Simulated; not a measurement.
Input and command of a plane-wave DFT calculation:

```yaml
crystal:
  lattice:
    - [0.0, 5.8400300452, 4.5408731688]
    - [-5.057614378, -2.9200150226, 4.5408731688]
    - [5.057614378, -2.9200150226, 4.5408731688]
  atoms:
    - { symbol: Ga, position: [0.8289489945, 0.8289489945, 0.8289489945] }
    - { symbol: Ga, position: [0.8575434079, 0.3506359495, 0.3611013302] }
    - { symbol: Ga, position: [0.3506359495, 0.3611013302, 0.8575434079] }
    - { symbol: Ga, position: [0.3611013302, 0.8575434079, 0.3506359495] }
    - { symbol: Ga, position: [0.6295078582, 0.6295078582, 0.6295078582] }
    - { symbol: Ga, position: [0.6425075907, 0.147625635, 0.1416688895] }
    - { symbol: Ga, position: [0.147625635, 0.1416688895, 0.6425075907] }
    - { symbol: Ga, position: [0.1416688895, 0.6425075907, 0.147625635] }
    - { symbol: Ga, position: [0.1710510055, 0.1710510055, 0.1710510055] }
    - { symbol: Ga, position: [0.1424565921, 0.6493640505, 0.6388986698] }
    - { symbol: Ga, position: [0.6493640505, 0.6388986698, 0.1424565921] }
    - { symbol: Ga, position: [0.6388986698, 0.1424565921, 0.6493640505] }
    - { symbol: Ga, position: [0.3704921418, 0.3704921418, 0.3704921418] }
    - { symbol: Ga, position: [0.3574924093, 0.852374365, 0.8583311105] }
    - { symbol: Ga, position: [0.852374365, 0.8583311105, 0.3574924093] }
    - { symbol: Ga, position: [0.8583311105, 0.3574924093, 0.852374365] }
    - { symbol: O, position: [0.6044296272, 0.25052156, 0.4049985281] }
    - { symbol: O, position: [0.5921653683, 0.7342853737, 0.8984955379] }
    - { symbol: O, position: [0.0955355807, 0.7538223921, 0.3954644694] }
    - { symbol: O, position: [0.1009948561, 0.2579493331, 0.9129583448] }
    - { symbol: O, position: [0.25052156, 0.4049985281, 0.6044296272] }
    - { symbol: O, position: [0.2579493331, 0.9129583448, 0.1009948561] }
    - { symbol: O, position: [0.7342853737, 0.8984955379, 0.5921653683] }
    - { symbol: O, position: [0.7538223921, 0.3954644694, 0.0955355807] }
    - { symbol: O, position: [0.4049985281, 0.6044296272, 0.25052156] }
    - { symbol: O, position: [0.3954644694, 0.0955355807, 0.7538223921] }
    - { symbol: O, position: [0.9129583448, 0.1009948561, 0.2579493331] }
    - { symbol: O, position: [0.8984955379, 0.5921653683, 0.7342853737] }
    - { symbol: O, position: [0.3955703728, 0.74947844, 0.5950014719] }
    - { symbol: O, position: [0.4078346317, 0.2657146263, 0.1015044621] }
    - { symbol: O, position: [0.9044644193, 0.2461776079, 0.6045355306] }
    - { symbol: O, position: [0.8990051439, 0.7420506669, 0.0870416552] }
    - { symbol: O, position: [0.5950014719, 0.3955703728, 0.74947844] }
    - { symbol: O, position: [0.6045355306, 0.9044644193, 0.2461776079] }
    - { symbol: O, position: [0.0870416552, 0.8990051439, 0.7420506669] }
    - { symbol: O, position: [0.1015044621, 0.4078346317, 0.2657146263] }
    - { symbol: O, position: [0.74947844, 0.5950014719, 0.3955703728] }
    - { symbol: O, position: [0.7420506669, 0.0870416552, 0.8990051439] }
    - { symbol: O, position: [0.2657146263, 0.1015044621, 0.4078346317] }
    - { symbol: O, position: [0.2461776079, 0.6045355306, 0.9044644193] }
    - { symbol: Na, position: [0.0, 0.0, 0.0] }
  host:
    lattice:
      - [2.528807189, 1.4600075113, 4.5408731688]
      - [-2.528807189, 1.4600075113, 4.5408731688]
      - [0.0, -2.9200150226, 4.5408731688]
    atoms:
      - { symbol: Ga, position: [0.8558438247, 0.8558438247, 0.8558438247] }
      - { symbol: Ga, position: [0.6441561753, 0.6441561753, 0.6441561753] }
      - { symbol: Ga, position: [0.1441561753, 0.1441561753, 0.1441561753] }
      - { symbol: Ga, position: [0.3558438247, 0.3558438247, 0.3558438247] }
      - { symbol: O, position: [0.75, 0.4468728987, 0.0531271013] }
      - { symbol: O, position: [0.4468728987, 0.0531271013, 0.75] }
      - { symbol: O, position: [0.0531271013, 0.75, 0.4468728987] }
      - { symbol: O, position: [0.25, 0.5531271013, 0.9468728987] }
      - { symbol: O, position: [0.9468728987, 0.25, 0.5531271013] }
      - { symbol: O, position: [0.5531271013, 0.9468728987, 0.25] }
total_charge: 1
basis:
  ecutwfc: 420
  xc_grid: 2
kpoints:
  mp_grid: { grid: [2, 2, 2], shift: [0.5, 0.5, 0.5] }
hamiltonian:
  xc: pbe
scf:
  occupations: { method: gaussian, width: 0.01 }
output:
  forces: true
  stress: false
  eigenvalues: true
  charged_corrections:
    defect_position: [0.0, 0.0, 0.0]
    epsilon: [[14.0124, 0.0, 0.0], [0.0, 14.0124, 0.0], [0.0, 0.0, 21.0941]]
relax:
  adjacent_minimum: "off"
  f_tol: 0.025
  max_steps: 45
```

```bash
dft run input.yaml --threads 4 --pin off --max-ram 10240MiB --backend cpu --events-out ev --progress --plain --runs-dir out
```

Processor: Arm Neoverse V2, 4 threads, on a host shared with other jobs.

Q: How long does it run, and how much memory does it take?

A: About 16 s on 4 threads of Arm Neoverse V2 (shared host), peak memory 1.1 GiB. It solves 221 bands at 2 k points (the mesh reduced by symmetry) with about 7815 plane waves, in 19 SCF iterations over 3 ionic steps.
